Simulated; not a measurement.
MgTl under changes of volume

One of the cells (23.877 Å³/atom); the others are scaled copies at fixed shape and fractional positions:

```
CELL_PARAMETERS angstrom
3.62800 0.00000 0.00000
0.00000 3.62800 0.00000
0.00000 0.00000 3.62800
ATOMIC_POSITIONS crystal
Tl 0.50000 0.50000 0.50000
Mg 0.00000 0.00000 0.00000
```

| Property | Result |
| --- | --- |
| Program | unnamed code |
| Functional | PBEsol |
| Potentials or basis | all-electron LAPW, scalar-relativistic |
| Cutoff | 171 eV (chosen from the basis error) |
| Basis error allowed | 0.0005 eV/atom |
| k mesh | 7 × 7 × 7 |
| Occupations | fermi-dirac, width 0.05 eV |
| Spin | no spin polarisation |

```tsv
volume (Å³/atom)	energy over the lowest point (meV/atom)	pressure (GPa)
22.444	5.26	2.0
22.922	?	?
23.399	0.00	-0.1
23.877	1.59	-0.9
24.354	5.61	-1.7
24.832	11.79	-2.3
25.309	19.86	-2.8
```

**Question.** What does the run at 22.922 Å³/atom give?

**Answer.** Energy over the lowest point 1.11 meV/atom; pressure 0.9 GPa.

Worked out: A Birch-Murnaghan fit of order 3 (a polynomial in V^(-2/3)) to the other rows has its minimum at 23.35 Å³/atom with B0 = V·E''(V) = 45 GPa and B' = 4.7. It gives 1.10 meV/atom at 22.922 Å³/atom, against the run's 1.11, and -dE/dV = 0.9 GPa, against 0.9.

Energies are extrapolated to zero smearing.

Timing: 7 timed runs behind this (PBEsol single point; inputs of 2 atoms) needed 4.2 to 6.5 s of wall time each (median 4.6 s), on one thread of AMD EPYC 7R13 (Zen 3). Launch command: `dft run input.yaml --threads 1 --pin off --max-ram 3072MiB --backend cpu --events-out ev --progress --plain --runs-dir out`. The hosts were shared with other jobs. The program was a development build.
